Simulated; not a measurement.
Metals for narrow interconnects: the product ρλ

Plane-wave DFT, PBEsol, scalar-relativistic PAW potentials, cutoff 420 eV, no spin-orbit coupling; no spin polarisation. Relaxed crystals; Boltzmann transport at 300 K with one relaxation time τ for all states, on bands interpolated from the mesh shown (Fermi–Dirac smearing 0.15 eV in the self-consistent run).

| metal | k mesh | σ/τ xx, yy, zz (10²⁰ Ω⁻¹ m⁻¹ s⁻¹) | N(E_F) (states eV⁻¹ nm⁻³, both spins) |
| --- | --- | --- | --- |
| ZrS (Fm-3m) | 14×14×14 | 16.90, 16.90, 16.90 | 36.7 |
| InP₃ (R-3m) | 6×6×6 | 0.97, 0.97, 0.77 | 8.1 |
| Zr₃O (P6_322) | 6×6×8 | 0.78, 0.78, 2.27 | 50.7 |
| Pt (Fm-3m) | 20×20×20 | 16.11, 16.11, 16.11 | 133.1 |

Task: Get the Fermi velocity and ρλ of each, along its best-conducting axis, without knowing τ.

Result: The trace of σ/τ is e²N(E_F)⟨v²⟩, which gives the root mean square velocity. With ρ = 1/((σ/τ)τ) and λ = vτ the time drops out: ρλ = v/(σ/τ).
| metal | v (10⁵ m/s) | ρλ (10⁻¹⁶ Ω m²) |
| --- | --- | --- |
| Pt (Fm-3m) | 4.76 | 3.0 |
| ZrS (Fm-3m) | 9.28 | 5.5 |
| Zr₃O (P6_322) | 2.17 | 9.6 |
| InP₃ (R-3m) | 4.56 | 47.0 |

ρλ measures the inverse of the Fermi surface's area in k space (1/(ρλ) = e²S_F/(12π³ħ) for an isotropic metal), not the velocity: slow d electrons on a large surface can match fast s electrons. Copper's value in the literature is about 6.7×10⁻¹⁶ Ω m².

Task: How much resistivity do surfaces and grain boundaries add in a square wire 10 nm wide, with diffuse surfaces, grains as wide as the wire and a reflection coefficient of 0.3?

Result: In the common approximations to Fuchs–Sondheimer and Mayadas–Shatzkes, Δρ = ρλ [3(1 − p)/(4d) + 3R/(2D(1 − R))], with specularity p = 0, R = 0.3, and width d and grain size D both 10 nm, so Δρ = ρλ × 1.39×10⁸ m⁻¹: Pt (Fm-3m) 4.1 μΩ cm, ZrS (Fm-3m) 7.7 μΩ cm, Zr₃O (P6_322) 13.3 μΩ cm, InP₃ (R-3m) 65.5 μΩ cm. The rise is smallest in Pt (Fm-3m). The wire's resistivity is this plus the bulk value, which needs phonon and disorder scattering and wasn't computed, so a small ρλ is needed but not enough: a wire metal must also be stable, stay ordered and resist electromigration and oxidation. One τ for all states gives, as a rule, a lower ρλ than one λ would, by some tens of per cent where velocities vary over the Fermi surface, which flatters d metals against copper, and the values hang on the mesh; the best axis of an anisotropic metal needs oriented grains, and the mean velocity understates λ along it.

Spin-orbit coupling, left out, matters for the members with heavy elements.

Cost: about 78 core-minutes for the runs cited, on AMD EPYC 7R43 (Zen 3), Intel Xeon Platinum 8375C (Ice Lake), Arm Neoverse V2 and other processors (shared hosts).